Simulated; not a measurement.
**LaHg$_{2}$: one input, then a changed one**

The cell is COD entry 1523851, as deposited and not checked against the literature; nothing was relaxed.

First run: DFT, PBE, PAW with the program's default frozen-core files, fully relativistic files with spin-orbit coupling.

Command: `dft run input.yaml --threads 1 --pin off --max-ram 4096MiB --backend cpu --events-out ev --progress --plain --runs-dir out` The run took 110 s on 1 thread of Intel(R) Xeon(R) Processor (shared host), peak memory 0.99 GiB.

```yaml
crystal:
  lattice:
    - [4.9579982887, 0.0, 0.0]
    - [-2.4789991444, 4.29375247, 0.0]
    - [0.0, 0.0, 3.64]
  atoms:
    - { symbol: La, position: [0.0, 0.0, 0.0] }
    - { symbol: Hg, position: [0.3333333333, 0.6666666667, 0.5] }
    - { symbol: Hg, position: [0.6666666667, 0.3333333333, 0.5] }
kpoints:
  mp_grid: { grid: [8, 8, 9] }
  band_path:
    path:
      - [0.0, 0.0, 0.0]
      - [0.5, 0.0, 0.0]
      - [0.3333333333, 0.3333333333, 0.0]
      - [0.0, 0.0, 0.0]
      - [0.0, 0.0, 0.5]
      - [0.5, 0.0, 0.5]
      - [0.3333333333, 0.3333333333, 0.5]
      - [0.0, 0.0, 0.5]
      - [0.5, 0.0, 0.5]
    npoints: 5
scf:
  occupations: { method: fermi_dirac, width: 0.08 }
hamiltonian:
  xc: pbe
  pseudopotentials: { kind: paw_fr }
output:
  forces: true
  stress: true
  eigenvalues: true
  efg: { contact_densities: true }
  write_density: true
  write_potential: true
  elf: true
  volumetric_format: npy
magnetization:
  noncollinear: true
  spin_orbit: true
```

Result: converged; pressure 2.51 GPa; 10 SCF iterations.

The input is then changed:

```diff
@@ -23,5 +23,6 @@
     npoints: 5
 scf:
-  occupations: { method: fermi_dirac, width: 0.08 }
+  occupations: { method: fermi_dirac, width: 0.05 }
+  eigensolver: { kind: davidson }
 hamiltonian:
   xc: pbe
@@ -39,3 +40,5 @@
   noncollinear: true
   spin_orbit: true
+basis:
+  precision: f64
```

(1) What does the second run give?

Answers

(1) It converged; energy at zero smearing +0.8 meV/atom from the first run; pressure 2.50 GPa; 10 SCF iterations.
